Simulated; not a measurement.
## Energy ranking of CsCaH₃ structures

Computed with DFT PBE, scalar-relativistic, plane waves, PAW. All cells share a 420 eV cutoff and Γ-centred k meshes spaced at most 0.3 Å⁻¹ (0.19 for metals, 2π included).

These are static lattice energies at zero pressure. The comparison covers the computed candidates alone. No dispersion correction is applied, so the spacing between layers, chains or molecules is poorly fixed, and with it the volume and density (CsCaH3 I4mm). No run is spin-polarised.

```json
{"#": "1", "started from": "database cell", "space group": "Pm-3m (No. 221)", "atoms": "5", "V (Å³/atom)": "19.7", "ΔE (meV/atom)": "0", "gap on mesh (eV)": "3.16", "rattle test": "returns"}
{"#": "2", "started from": "sites of a reported RbGeCl3 cell, changed", "space group": "P2_1/m (No. 11)", "atoms": "10", "V (Å³/atom)": "22.0", "ΔE (meV/atom)": "77", "gap on mesh (eV)": "3.07", "rattle test": "-"}
{"#": "3", "started from": "sites of a reported CeGa3Cu cell, changed", "space group": "I4mm (No. 107)", "atoms": "5", "V (Å³/atom)": "32.6", "ΔE (meV/atom)": "142", "gap on mesh (eV)": "2.73", "rattle test": "-"}
{"#": "4", "started from": "sites of a reported CeBPt3 cell, changed", "space group": "P4mm (No. 99)", "atoms": "5", "V (Å³/atom)": "22.0", "ΔE (meV/atom)": "237", "gap on mesh (eV)": "1.65", "rattle test": "falls lower"}
```

The lowest structure: Space group Pm-3m (No. 221), cubic, a = 4.622 Å. Around Cs lie 12 H at 3.27 Å; around Ca lie 6 H at 2.31 Å; H is coordinated by 2 Ca at 2.31 Å. Its energy against the elements is -0.393 eV/atom. The zero of energy is the lowest elemental structures computed at the same level (H₂ as a molecule); no fitted shifts are applied.

```cif
data_structure
_symmetry_space_group_name_H-M 'Pm-3m'
_symmetry_Int_Tables_number 221
_cell_length_a 4.6217
_cell_length_b 4.6217
_cell_length_c 4.6217
_cell_angle_alpha 90.000
_cell_angle_beta 90.000
_cell_angle_gamma 90.000
_cell_volume 98.72
loop_
_atom_site_label
_atom_site_type_symbol
_atom_site_symmetry_multiplicity
_atom_site_Wyckoff_symbol
_atom_site_fract_x
_atom_site_fract_y
_atom_site_fract_z
_atom_site_occupancy
Cs1 Cs 1 b 0.50000 0.50000 0.50000 1
Ca1 Ca 1 a 0.00000 0.00000 0.00000 1
H1 H 3 d 0.00000 0.50000 0.00000 1
```

The second: Space group P2_1/m (No. 11), monoclinic, a = 4.588 Å, b = 6.964 Å, c = 7.196 Å, β = 106.9°. Cs is coordinated by 4 H at 3.00–3.02 Å and 3 H at 3.28–3.35 Å; Ca has 6 H at 2.29–2.34 Å; H on Wyckoff site e (2 atoms of the primitive cell) is coordinated by 2 Ca at 2.31 Å; H on Wyckoff site f (4 atoms of the primitive cell) has 2 Ca at 2.29–2.34 Å.

Cost: 12 of the runs behind this took 4 s to 2 min of wall time each (median 10 s), on one thread of various Arm Neoverse and Intel Xeon processors (where recorded). For example: PBE relaxation (2 atoms), 9.1 s; PBE cell relaxation (8 runs), 4.5 s to 2 min each. Launch command of the longest: `dft run input.yaml --threads 1 --pin off --max-ram 2560MiB --backend cpu --events-out ev --progress --plain --runs-dir out`. Each time covers all that its run computed. Some hosts were shared, so the times are rough. The program was a development build.
